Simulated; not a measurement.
Space group Pm-3m (No. 221). a = 3.565 Å, b = 3.565 Å, c = 3.565 Å, α = 90.00°, β = 90.00°, γ = 90.00°
| atom | site | symmetry | x | y | z |
| --- | --- | --- | --- | --- | --- |
| Co | 3c | 4/mm.m | 0.5000 | 0.5000 | 0.0000 |
| W | 1a | m-3m | 0.0000 | 0.0000 | 0.0000 |

Equation of state of this Co3W structure (not necessarily the ground state), with shape and atoms relaxed at each volume where symmetry leaves them free. It has no gap at any of these volumes. Theory: DFT r2SCAN, scalar-relativistic, plane waves, PAW.

Cutoff 500 eV; k points 12×12×12 on the computed 4-atom cell (Γ-centred); Gaussian smearing, width 0.10 eV; collinear spin.

```csv
V (Å³/atom),E − E(largest V) (meV/atom),P (GPa)
10.644,8.38,21.06
10.984,-23.78,9.64
11.324,-33.65,0.00
11.664,-24.73,-8.13
12.003,0.00,-14.96
```

Q: Fit a third-order Birch–Murnaghan equation to E(V).

A: V0 = 11.32 Å³/atom, B0 = 295 GPa, B0' = 4.7.

The state reached may not be the lowest one. Spin-orbit coupling is left out, which matters for the bands of heavy elements.

Wall-clock times with 4 atoms in the input, where recorded: r2SCAN single point (4 runs), 98 s to 2 min each; r2SCAN cell relaxation, 5.1 min. They ran on one thread of Intel Xeon at 2.7 GHz. Each time covers all that its run computed. The hosts were shared with other jobs. The program was a development build.
